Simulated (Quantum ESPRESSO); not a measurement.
# CuO (Tenorite) (C2/c) in Quantum ESPRESSO: a series of runs, part 2 of 2

Quantum ESPRESSO 7.5. The steps go on from the part before.

## Step 3: Wannier functions, LDA

Contents of pw.in:

```
&CONTROL
  calculation = 'scf'
  prefix = 'pwscf'
  outdir = './tmp'
  pseudo_dir = './pseudo'
  tprnfor = .true.
  tstress = .true.
  disk_io = 'low'
/
&SYSTEM
  ibrav = 0
  celldm(1) = 8
  nat = 4
  ntyp = 2
  ecutwfc = 56
  ecutrho = 448
  nbnd = 34
  occupations = 'smearing'
  smearing = 'fd'
  degauss = 0.00367493
/
&ELECTRONS
  conv_thr = 8d-10
  electron_maxstep = 120
  mixing_beta = 0.5
/
ATOMIC_SPECIES
Cu    63.5460 cu_lda_v1.2.uspp.F.UPF
O     15.9990 o_lda_v1.2.uspp.F.UPF
CELL_PARAMETERS alat
  0.5531818906194  -0.4042360396340   0.0000000000000
  0.5531818906194   0.4042360396340   0.0000000000000
 -0.2007898793840   0.0000000000000   1.1947484912637
ATOMIC_POSITIONS crystal
Cu     0.5000000000    0.0000000000    0.5000000000
Cu     0.0000000000    0.5000000000    0.0000000000
O      0.4184000000    0.5816000000    0.7500000000
O      0.5816000000    0.4184000000    0.2500000000
K_POINTS automatic
8 8 4 0 0 0
```

Changes to nscf.in since step 2:

```diff
@@ -29,4 +29,4 @@
 ATOMIC_SPECIES
-Cu    63.5460 cu_pbesol_v1.2.uspp.F.UPF
-O     15.9990 o_pbesol_v1.2.uspp.F.UPF
+Cu    63.5460 cu_lda_v1.2.uspp.F.UPF
+O     15.9990 o_lda_v1.2.uspp.F.UPF
 CELL_PARAMETERS alat
```

Contents of pw2wan.in:

```
&INPUTPP
  prefix = 'pwscf'
  outdir = './tmp'
  seedname = 'w'
  write_mmn = .true.
  write_amn = .true.
/
```

Changes to bands.in since step 2:

```diff
@@ -27,4 +27,4 @@
 ATOMIC_SPECIES
-Cu    63.5460 cu_pbesol_v1.2.uspp.F.UPF
-O     15.9990 o_pbesol_v1.2.uspp.F.UPF
+Cu    63.5460 cu_lda_v1.2.uspp.F.UPF
+O     15.9990 o_lda_v1.2.uspp.F.UPF
 CELL_PARAMETERS alat
```

Changes to w.win since step 2:

```diff
@@ -3,3 +3,3 @@
 guiding_centres = true
-dis_froz_max = 12.73
+dis_froz_max = 14.44
 dis_num_iter = 600
@@ -7,3 +7,3 @@
 dis_conv_tol = 1.0d-9
-num_iter = 0
+num_iter = 1200
 search_shells = 100
@@ -13,3 +13,3 @@
 num_print_cycles = 200
-fermi_energy = 11.7316
+fermi_energy = 11.4364
 bands_plot = true
```

Potentials or basis: GBRV 1.5 LDA.

The run is started by

```
$ OMP_NUM_THREADS=1 pw.x -in pw.in > pw.out
$ OMP_NUM_THREADS=1 pw.x -in nscf.in > nscf.out
$ wannier90.x -pp w
$ OMP_NUM_THREADS=1 pw2wannier90.x -in pw2wan.in > pw2wan.out
$ wannier90.x w
$ OMP_NUM_THREADS=1 pw.x -in bands.in > bands.out
```

pw.out:

```text
This program is part of the open-source Quantum ESPRESSO suite
     for quantum simulation of materials; please cite
[... 9 lines left out ...]
     --------------------
     sticks:   dense  smooth     PW     G-vecs:    dense   smooth      PW
     Sum        1021     515    163                43821    15447    2739

     Using Slab Decomposition

     bravais-lattice index     =            0
     lattice parameter (alat)  =       8.0000  a.u.
     unit-cell volume          =     273.5769 (a.u.)^3
     number of atoms/cell      =            4
     number of atomic types    =            2
     number of electrons       =        50.00
     number of Kohn-Sham states=           34
     kinetic-energy cutoff     =      56.0000  Ry
     charge density cutoff     =     448.0000  Ry
     scf convergence threshold =      8.0E-10
     mixing beta               =       0.5000
     number of iterations used =            8  plain     mixing
     Exchange-correlation= SLA  PZ   NOGX NOGC
                           (   1   1   0   0   0   0   0)

     celldm(1)=   8.000000  celldm(2)=   0.000000  celldm(3)=   0.000000
     celldm(4)=   0.000000  celldm(5)=   0.000000  celldm(6)=   0.000000

     crystal axes: (cart. coord. in units of alat)
               a(1) = (   0.553182  -0.404236   0.000000 )
               a(2) = (   0.553182   0.404236   0.000000 )
               a(3) = (  -0.200790   0.000000   1.194748 )

     reciprocal axes: (cart. coord. in units 2 pi/alat)
               b(1) = (  0.903862 -1.236901  0.151903 )
               b(2) = (  0.903862  1.236901  0.151903 )
               b(3) = ( -0.000000  0.000000  0.836996 )

     PseudoPot. # 1 for Cu read from file:
     cu_lda_v1.2.uspp.F.UPF
     Pseudo is Ultrasoft + core correction, Zval = 19.0
     Generated by new atomic code, or converted to UPF format
     Using radial grid of  867 points,  6 beta functions with:
                l(1) =   0
                l(2) =   0
                l(3) =   1
                l(4) =   1
                l(5) =   2
                l(6) =   2
     Q(r) pseudized with  8 coefficients,  rinner =    1.150   1.150   1.150
                                                       1.150   1.150

     PseudoPot. # 2 for O  read from file:
[... 558 lines left out ...]
     8.4651   8.8354   8.9412   9.1014   9.2083   9.3870   9.6517   9.7805
    11.1508  11.8565  15.0573  17.3670  20.5570  22.3952  23.8472  25.9701
    26.5882  27.7153

          k = 0.0000-0.3092-0.4185 (  1942 PWs)   bands (ev):

  -100.3163-100.3163 -58.3027 -58.3027 -58.2647 -58.2647 -57.9002 -57.9002
    -7.4553  -7.4553   5.0734   5.0734   6.1570   6.1570   6.8785   6.8785
     8.5780   8.5780   9.0149   9.0149   9.3548   9.3548   9.8833   9.8833
    11.3107  11.3107  16.2028  16.2028  22.4783  22.4783  23.5667  23.5667
    27.4383  27.4383
[... 139 lines left out ...]
  -100.3158-100.3157 -58.3083 -58.3068 -58.2651 -58.2641 -57.9041 -57.9032
    -7.3509  -6.7579   4.5735   5.1341   5.4824   5.8045   6.0271   7.0956
     8.7414   8.9799   9.0271   9.1168   9.4570   9.4804   9.7413   9.8477
    10.6762  11.7147  16.8311  17.4182  20.8182  21.0100  22.0206  24.5851
    25.8222  26.2009

          k = 0.0000-0.6185-0.4185 (  1944 PWs)   bands (ev):

  -100.3158-100.3158 -58.3076 -58.3076 -58.2645 -58.2645 -57.9036 -57.9036
    -7.0672  -7.0672   4.9631   4.9631   5.5967   5.5967   6.4985   6.4985
     8.8424   8.8424   9.0541   9.0541   9.5150   9.5150   9.8875   9.8875
    10.9796  10.9796  17.1530  17.1530  20.9809  20.9809  23.5260  23.5260
    26.0538  26.0538
[... 83 lines left out ...]
  -100.3153-100.3153 -58.3121 -58.3121 -58.2644 -58.2644 -57.9063 -57.9063
    -6.8022  -6.8022   4.9833   4.9833   5.3812   5.3812   6.3095   6.3095
     8.8169   8.8169   9.0701   9.0701   9.5826   9.5826   9.9022   9.9022
    11.1402  11.1402  17.0428  17.0428  20.2859  20.2859  23.5393  23.5393
    25.9961  25.9961

          k =-0.9039 0.0000-0.1519 (  1920 PWs)   bands (ev):

  -100.3153-100.3149 -58.3160 -58.3117 -58.2675 -58.2612 -57.9087 -57.9058
    -6.9125  -6.5432   3.8515   5.2303   5.3856   5.9152   6.6477   7.4877
     8.1673   8.7288   9.0968   9.1201   9.2358   9.2410   9.7648  10.1717
    10.7443  12.5002  14.5716  18.2834  19.7108  21.2407  22.7193  23.6781
    25.1385  26.2197

          k =-0.9039 0.0000 0.0573 (  1925 PWs)   bands (ev):

  -100.3152-100.3149 -58.3154 -58.3123 -58.2666 -58.2622 -57.9083 -57.9062
    -6.8617  -6.6008   4.0999   5.1509   5.5970   5.8547   6.2456   6.9722
     8.3239   9.0107   9.0886   9.1471   9.2978   9.4470   9.9984  10.1068
    10.6629  11.9668  15.1615  17.8912  19.4598  20.9669  23.4789  23.8594
    26.0190  26.6874

          k =-0.9039 0.0000-0.5704 (  1926 PWs)   bands (ev):

  -100.3151-100.3151 -58.3139 -58.3139 -58.2644 -58.2644 -57.9073 -57.9073
    -6.7346  -6.7346   4.7280   4.7280   5.7137   5.7137   6.3106   6.3106
     8.6524   8.6524   9.1277   9.1277   9.7240   9.7240  10.0841  10.0841
    11.0124  11.0124  16.4464  16.4464  20.2194  20.2194  24.1336  24.1336
    27.1268  27.1268

     the Fermi energy is    11.4364 ev

!    total energy              =    -871.54852312 Ry
     estimated scf accuracy    <          1.5E-10 Ry
     smearing contrib. (-TS)   =      -0.00130396 Ry
     internal energy E=F+TS    =    -871.54721916 Ry

     The total energy is F=E-TS. E is the sum of the following terms:
     one-electron contribution =    -620.12797642 Ry
     hartree contribution      =     336.39749323 Ry
     xc contribution           =     -90.64780296 Ry
     ewald contribution        =    -497.16893300 Ry

     convergence has been achieved in  13 iterations

     Forces acting on atoms (cartesian axes, Ry/au):

     atom    1 type  1   force =     0.00000000    0.00000000    0.00000000
     atom    2 type  1   force =     0.00000000    0.00000000    0.00000000
     atom    3 type  2   force =    -0.00000000   -0.01769901    0.00000000
     atom    4 type  2   force =     0.00000000    0.01769901    0.00000000

     Total force =     0.025030     Total SCF correction =     0.000002

     Computing stress (Cartesian axis) and pressure

          total   stress  (Ry/bohr**3)                   (kbar)     P=      -87.62
  -0.00065516  -0.00000000   0.00000629          -96.38       -0.00        0.92
   0.00000000  -0.00035603  -0.00000000            0.00      -52.37       -0.00
   0.00000629  -0.00000000  -0.00077572            0.92       -0.00     -114.11

=------------------------------------------------------------------------------=
   JOB DONE.
=------------------------------------------------------------------------------=
```

What came out:

- Free energy: -11858.0217 eV
- Pressure: -8.8 GPa
- Largest force: 0.455 eV/Å
- Band gap on the k mesh: none (metal or under the smearing width)
- Total Wannier spread: 15.41 Å² over 26 functions
- RMS miss of the Wannier bands: 0.002 eV

Forces in eV/Å, atoms in the order of the input:
```
Cu   0.000  0.000  0.000
Cu   0.000  0.000  0.000
O    0.000 -0.455  0.000
O    0.000  0.455  0.000
```

Levels at the corners of the path, in eV from the Fermi level:
```csv
point,band 23,band 24,band 25,band 26,band 27,band 28
Γ,-2.22,-1.71,0.20,0.94,1.65,5.86
Y,-1.67,-1.26,-0.69,1.06,3.14,6.85
F,-1.38,-1.36,-0.68,0.18,4.04,5.94
L,-1.35,-1.35,-0.42,-0.42,5.01,5.01
I,-1.54,-1.54,-0.30,-0.30,5.65,5.65
I1,-1.54,-1.54,-0.30,-0.30,5.65,5.65
Z,-1.57,-1.57,0.23,0.23,3.84,3.84
F1,-1.38,-1.36,-0.68,0.18,4.04,5.94
Y,-1.67,-1.26,-0.69,1.06,3.14,6.85
X1,-1.43,-1.36,-1.35,0.88,4.68,6.97
X,-1.43,-1.36,-1.35,0.88,4.68,6.97
Γ,-2.22,-1.71,0.20,0.94,1.65,5.86
N,-1.56,-1.46,-0.01,0.24,4.63,6.13
M,-1.77,-1.66,-0.10,0.74,4.92,6.35
Γ,-2.22,-1.71,0.20,0.94,1.65,5.86
```

Wannier functions:
| function | nearest atom | distance (Å) | spread (Å²) | on-site energy from the reference level (eV) |
| --- | --- | --- | --- | --- |
| 1 | 1 Cu | 0.60 | 0.87 | 5.09 |
| 2 | 1 Cu | 0.55 | 0.87 | 5.59 |
| 3 | 1 Cu | 0.57 | 0.87 | 5.42 |
| 4 | 1 Cu | 0.60 | 0.87 | 5.09 |
| 5 | 1 Cu | 0.55 | 0.87 | 5.59 |
| 6 | 1 Cu | 0.00 | 0.32 | -2.46 |
| 7 | 1 Cu | 0.00 | 0.34 | -2.47 |
| 8 | 1 Cu | 0.57 | 0.87 | 5.42 |
| 9 | 1 Cu | 0.00 | 0.34 | -2.37 |
| 10 | 2 Cu | 0.60 | 0.87 | 5.08 |
| 11 | 2 Cu | 0.55 | 0.87 | 5.59 |
| 12 | 2 Cu | 0.60 | 0.87 | 5.08 |
| 13 | 2 Cu | 0.57 | 0.87 | 5.42 |
| 14 | 2 Cu | 0.55 | 0.87 | 5.59 |
| 15 | 2 Cu | 0.00 | 0.32 | -2.47 |
| 16 | 2 Cu | 0.00 | 0.34 | -2.47 |
| 17 | 2 Cu | 0.57 | 0.87 | 5.42 |
| 18 | 2 Cu | 0.00 | 0.34 | -2.37 |
| 19 | 3 O | 0.30 | 0.36 | -5.17 |
| 20 | 3 O | 0.32 | 0.38 | -5.19 |
| 21 | 3 O | 0.30 | 0.36 | -5.17 |
| 22 | 3 O | 0.32 | 0.38 | -5.19 |
| 23 | 4 O | 0.30 | 0.36 | -5.17 |
| 24 | 4 O | 0.32 | 0.38 | -5.19 |
| 25 | 4 O | 0.30 | 0.36 | -5.17 |
| 26 | 4 O | 0.32 | 0.38 | -5.19 |

Parts of the spread (Å²): invariant 12.18, diagonal 0.001, off-diagonal 3.23, total 15.41. Against the direct bands the interpolation misses by 2 meV (root mean square) and 8 meV at most, for states up to 1 eV over the reference level.

Caveat: the Wannier minimisation didn't converge; the run has no spin polarisation; semilocal functionals often make such compounds metallic where correlation or magnetic order opens a gap, which also shifts bond lengths.
